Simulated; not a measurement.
Crystal: TlCl.

```
Tl Cl
1.0
     3.83400    0.00000    0.00000
     0.00000    3.83400    0.00000
     0.00000    0.00000    3.83400
Tl Cl
1 1
Cartesian
  0.0000 0.0000 0.0000
  1.9170 1.9170 1.9170
```

Program: an electronic-structure code. Alike in all runs: task band structure; potentials or basis built-in PAW; no spin polarisation; cell as given; k mesh 4 × 4 × 4; cutoff (eV) 420; smearing fermi-dirac 0.05 eV.

Task: Order these runs on this cell by their band gap on the k mesh, lowest first.
A. level B3LYP
B. level HSE06
C. level PBE0

Result: B (2.84 eV), A (3.34 eV), C (3.49 eV).

Caveats: spin-orbit coupling is left out, which as a rule narrows the gap of such compounds by several tenths of an eV.

Cost: 3 timed runs behind this (inputs of 2 atoms) took 2.1 to 2.7 min of wall time each, on 2 threads of Intel Xeon at 2.5 GHz (Skylake/Cascade Lake). The hosts were shared, and the program was a development build.
